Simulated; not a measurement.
# Two runs on TlBiTe₂

Structure from Materials Project entry mp-27438 (possibly hypothetical), not relaxed further. The listed cell was then made from it by scaling, straining or moving an atom.

First run: DFT, PBEsol, all-electron LAPW, scalar-relativistic.

Command: `dft run input.yaml --threads 1 --pin off --max-ram 4096MiB --backend cpu --events-out ev --progress --plain --runs-dir out` The run took 110 s on 1 thread of Arm Neoverse V1, on a shared host, peak memory 1 GiB.

```yaml
crystal:
  lattice:
    - [2.2611674448, 1.305485633, 7.9103332554]
    - [-2.2611674448, 1.305485633, 7.9103332554]
    - [0.0, -2.6109712659, 7.9103332554]
  atoms:
    - { symbol: Tl, position: [0.5, 0.5, 0.5] }
    - { symbol: Bi, position: [0.0, 0.0, 0.0] }
    - { symbol: Te, position: [0.74066475, 0.74066475, 0.74066475] }
    - { symbol: Te, position: [0.25933525, 0.25933525, 0.25933525] }
kpoints:
  mp_grid: { grid: [8, 8, 8] }
scf:
  occupations: { method: fermi_dirac, width: 0.03 }
hamiltonian:
  xc: pbesol
  pseudopotentials: { kind: all_electron, lapw: { basis_error: 0.0005 } }
output:
  forces: true
  stress: true
  eigenvalues: true
```

Result: converged; pressure -0.93 GPa; largest force 0.092 eV/Å; gap on the k mesh 0.34 eV; 9 SCF iterations.

No spin–orbit coupling, which matters for the heavy atoms here.

The input is then changed:

```diff
@@ -13,4 +13,5 @@
 scf:
   occupations: { method: fermi_dirac, width: 0.03 }
+  convergence: { dr2_threshold: 1.0e-06 }
 hamiltonian:
   xc: pbesol
```

Problem. Predict the outcome of the changed run.

Solution. It converged; energy at zero smearing 0.0 meV/atom from the first run; pressure -0.93 GPa; largest force 0.092 eV/Å; gap on the k mesh 0.34 eV; 8 SCF iterations.

The results part of its log:

```
SCF 1 converged in 8 iterations: F = -1505792.217129 eV  dr2 = 2.10e-7
SCF converged after 8 iterations
Free energy (F): -1505792.217129 eV
Harris-Foulkes:  -1505792.217128 eV  (|F-HF|=2.14e-7)
Internal energy: -1505792.217114 eV  (E = F + TS)
E sigma→0 (E₀):  -1505792.217121 eV
Entropy (-TS):   -0.000014 eV (-0.004 meV/atom)
Fermi energy:    11.271212 eV
--- Per-component energies (eV) ---
  E_band       = -6924.818607
  E_kinetic    = 1700414.814513
  E_xc         = -30279.272688
  E_electrostatic = -3175927.758939  (all electrons and nuclei)
  E_smearing   = -0.000014  (= −TS)
  E_closure    = 0.000000  (closes the sum)
  E_atoms      = -1505777.209886  (free atoms, spherical and without spin; not in F)
  Σ components = -1505792.217129   (vs F -1505792.217129, Δ=0.00e0)
  Basis errors (estimates in eV, not in F): energy 1.9e-4 per atom: plane waves 1.8e-4 (9.7e-5 summed), levels above the bands 8.2e-116, relativity 5.5e-9, radial functions 1.1e-5, core shells 4.2e-8; eigenvalues (radial functions only) 2.6e-6; not estimated: angular momenta, meshes, grids; target (lapw.basis_error) 5.0e-4; muffin-tin radii Te 1.545 Å, Tl 1.611 Å, Bi 1.601 Å
--- Forces (eV/Å), atoms counted from 1 ---
  atom   1  Tl     0.00000000     0.00000000    -0.00000000
  atom   2  Bi     0.00000000     0.00000000     0.00000000
  atom   3  Te     0.00000000     0.00000000     0.09193559
  atom   4  Te     0.00000000    -0.00000000    -0.09193559
  max |Σ_I F_I| component: 1.31e-30 eV/Å
--- Stress (GPa, compression-positive) ---
       -0.849649       0.000000       0.000000
        0.000000      -0.849649      -0.000000
        0.000000      -0.000000      -1.083585
  P = ⅓ Tr σ = -0.9276 GPa (-9.276 kbar)
--- Band table (eV; the first three rows and the last of 65) ---
  k-point 0: bands = ["-147.6380", "-147.6380", "-142.3265", "-137.4802", "-137.4785", "-137.4775", "-137.4775", "-137.4760", "-137.4759", "-137.4759", "-115.0747", "-98.4015", "-98.4012", "-98.3976", "-98.3976", "-98.3964", "-98.3964", "-98.3962", "-97.7417", "-97.7417", "-97.7417", "-97.7417", "-97.7376", "-97.7376", "-80.5331", "-80.5331", "-80.5324", "-60.2647", "-60.2647", "-60.2511", "-25.1825", "-25.1825", "-25.1825", "-25.1825", "-25.1779", "-25.1779", "-25.1771", "-25.1771", "-25.1751", "-25.1749", "-11.9206", "-11.9206", "-11.9117", "-11.9089", "-11.9089", "-1.7423", "0.1864", "0.1864", "0.2187", "0.2298", "0.2298", "0.3283", "2.1672", "5.8748", "9.3448", "9.3448", "9.3627", "10.1598", "10.1598", "11.0512", "11.4124", "12.2592", "12.2592", "15.4887", "15.7065", "15.7065", "16.5908", "16.9255", "16.9255", "18.0497", "18.5397", "19.0879"]
  k-point 1: bands = ["-147.6380", "-147.6380", "-142.3265", "-137.4802", "-137.4785", "-137.4775", "-137.4775", "-137.4760", "-137.4759", "-137.4759", "-115.0747", "-98.4015", "-98.4012", "-98.3976", "-98.3976", "-98.3964", "-98.3964", "-98.3962", "-97.7417", "-97.7417", "-97.7417", "-97.7417", "-97.7376", "-97.7376", "-80.5331", "-80.5331", "-80.5324", "-60.2647", "-60.2647", "-60.2511", "-25.1825", "-25.1825", "-25.1825", "-25.1824", "-25.1779", "-25.1778", "-25.1772", "-25.1771", "-25.1750", "-25.1748", "-11.9217", "-11.9195", "-11.9109", "-11.9094", "-11.9087", "-1.6188", "0.0950", "0.1924", "0.2143", "0.2236", "0.2301", "0.4903", "2.1217", "5.6708", "8.7935", "9.0665", "9.3056", "9.9439", "10.1061", "10.4624", "12.2093", "12.5849", "13.1161", "14.7129", "15.2983", "15.4876", "16.2630", "17.0660", "17.4033", "18.3885", "18.9595", "19.2146"]
  k-point 2: bands = ["-147.6380", "-147.6380", "-142.3265", "-137.4802", "-137.4785", "-137.4775", "-137.4775", "-137.4760", "-137.4759", "-137.4759", "-115.0747", "-98.4015", "-98.4012", "-98.3976", "-98.3976", "-98.3964", "-98.3964", "-98.3962", "-97.7417", "-97.7417", "-97.7417", "-97.7417", "-97.7376", "-97.7376", "-80.5332", "-80.5331", "-80.5324", "-60.2647", "-60.2647", "-60.2511", "-25.1826", "-25.1824", "-25.1823", "-25.1822", "-25.1778", "-25.1777", "-25.1773", "-25.1771", "-25.1749", "-25.1747", "-11.9247", "-11.9176", "-11.9111", "-11.9082", "-11.9076", "-1.2625", "0.0133", "0.2025", "0.2068", "0.2355", "0.2362", "0.7056", "1.8919", "5.4541", "7.4998", "8.5924", "9.0825", "9.7447", "9.9091", "10.4814", "12.4865", "13.0617", "13.2155", "14.9028", "15.2191", "15.6544", "15.8507", "17.4246", "17.8846", "18.3494", "19.0209", "19.3963"]
  k-point 64: bands = ["-147.6380", "-147.6380", "-142.3265", "-137.4802", "-137.4785", "-137.4775", "-137.4775", "-137.4760", "-137.4759", "-137.4759", "-115.0747", "-98.4015", "-98.4012", "-98.3976", "-98.3976", "-98.3964", "-98.3964", "-98.3962", "-97.7417", "-97.7417", "-97.7417", "-97.7417", "-97.7376", "-97.7376", "-80.5331", "-80.5331", "-80.5324", "-60.2647", "-60.2647", "-60.2511", "-25.1825", "-25.1825", "-25.1825", "-25.1825", "-25.1778", "-25.1778", "-25.1772", "-25.1772", "-25.1751", "-25.1749", "-11.9206", "-11.9206", "-11.9117", "-11.9089", "-11.9089", "-1.6888", "0.0426", "0.1864", "0.1864", "0.2298", "0.2298", "0.2449", "2.6356", "5.4074", "9.3737", "9.3737", "9.6658", "10.0538", "10.0538", "10.5353", "12.3902", "12.5747", "12.5747", "14.2197", "14.9850", "14.9850", "16.7823", "17.1751", "17.4242", "17.4242", "18.6427", "18.6427"]
```
